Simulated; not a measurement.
**KNbO3 (P4mm): convergence test of the k-point mesh, by script**

How fine a k-point mesh does KNbO3 (P4mm) need? Wanted for KNbO3 (P4mm): a convergence test of the k-point mesh.

Computed with an electronic-structure code through its Python package. Level of theory: DFT PBEsol+D3(BJ), plane waves, PAW.

**1. Starting point**

Symmetry: P4mm, No. 99, tetragonal system. Conventional cell: a = 3.996 Å, b = 3.996 Å, c = 4.063 Å, α = 90.00°, β = 90.00°, γ = 90.00°. Around K (site symmetry 4mm) lie 12 O at 2.79 to 2.91 Å. Nb (site symmetry 4mm) is surrounded by 6 O at 1.85 to 2.21 Å. O (site symmetry 4mm) is surrounded by 2 Nb at 1.85 to 2.21 Å. Around O (site symmetry 2mm) lie 2 Nb at 2.00 Å and 4 K at 2.79 to 2.91 Å.

The script holds or builds the structure itself.

**2. The script**

File knbo3.py:

```python
import dft as az
import matplotlib.pyplot as plt

SETTINGS = {
    'xc': 'pbesol',
    'dispersion': 'd3bj',
}

lattice = az.Lattice.of(
    (3.996, 0.0, 0.0),
    (0.0, 3.996, 0.0),
    (0.0, 0.0, 4.063),
)
sites = [
    ('K', (0.0, 0.0, 0.018)),
    ('Nb', (0.5, 0.5, 0.5)),
    ('O', (0.5, 0.5, 0.044)),
    ('O', (0.5, 0.0, 0.54)),
    ('O', (0.0, 0.5, 0.54)),
]
structure = az.Crystal(lattice=lattice)
for symbol, position in sites:
    structure = structure.atom(symbol, position)

base = (
    structure.calculation()
    .functional(SETTINGS['xc'], dispersion=SETTINGS['dispersion'])
    .basis(18 * az.Ha)
    .occupations(az.OccupationsMethod.FIXED)
    .stress()
)

rows = []
for value in [(2, 2, 2), (4, 4, 4), (6, 6, 6), (8, 8, 8)]:
    rep = base.kpoints(mesh=value).run(threads=1).report
    rows.append((value, rep['free_energy_ev'] / len(rep['lattice']['sites']), rep['n_iterations'], sum(rep['stress_gpa'][i][i] for i in range(3)) / 3, rep['n_kpoints']))

print('        mesh   F/atom (eV)    iterations       P (GPa)      k-points')
for row in rows:
    print(f'{str(row[0]):>12s}  {row[1]:12.5f}  {row[2]:12d}  {row[3]:12.3f}  {row[4]:12d}')

for row in rows[:-1]:
    shift = 1000 * (row[1] - rows[-1][1])
    print(f'{row[0]}: {shift:+.2f} meV/atom' + ('  (within 5 meV)' if abs(shift) < 5 else ''))
plt.figure(figsize=(4.5, 3))
plt.plot([str(row[0]) for row in rows], [1000 * (row[1] - rows[-1][1]) for row in rows], 'o-')
plt.xlabel('mesh')
plt.ylabel('F - F(last) (meV/atom)')
plt.tight_layout()
plt.savefig('kconv.png', dpi=100)
```

**3. Launch**

Launch:

```bash
$ python knbo3.py
```

What it wrote:

```text
        mesh   F/atom (eV)    iterations       P (GPa)      k-points
   (2, 2, 2)   -1539.95872             8        -3.898             6
   (4, 4, 4)   -1540.09003             8        -4.996            18
   (6, 6, 6)   -1540.09182             8        -4.990            40
   (8, 8, 8)   -1540.09184             8        -4.988            75
(2, 2, 2): +133.13 meV/atom
(4, 4, 4): +1.81 meV/atom  (within 5 meV)
(6, 6, 6): +0.02 meV/atom  (within 5 meV)
```

Run time: 20 s. Hardware: 1 thread of Arm Neoverse V2, shared host; peak memory 0.49 GiB.

**4. What each run gave**

The 4 runs, in the order started:

```tsv
run	k mesh	energy from run 4 (meV/atom)	pressure (GPa)	gap on the mesh (eV)	SCF cycles	CPU time (s)
1	[2, 2, 2]	133.13	-3.90	1.33	8	0.79
2	[4, 4, 4]	1.81	-5.00	1.53	8	2.4
3	[6, 6, 6]	0.02	-4.99	1.53	8	5.5
4	[8, 8, 8]	0.00	-4.99	1.53	8	9.8
```

**5. Outcome**

| quantity | value |
| --- | --- |
| runs compared | 4 |
| last run but one, from the last | +0.02 meV/atom |
| within 5 meV/atom of the last run from | [4, 4, 4] |

**Reading.** From 4×4×4 on it stays within 5 meV an atom of the value at 8×8×8; the first row (2×2×2) is off by 133.1 meV and the last but one by 0.02 meV. The pressure moves from -3.90 to -4.99 GPa. Notes:
- The run is spin-unpolarised.
- Pressure is positive in compression.
- Shifts are counted from the finest mesh, which is itself no proven limit.
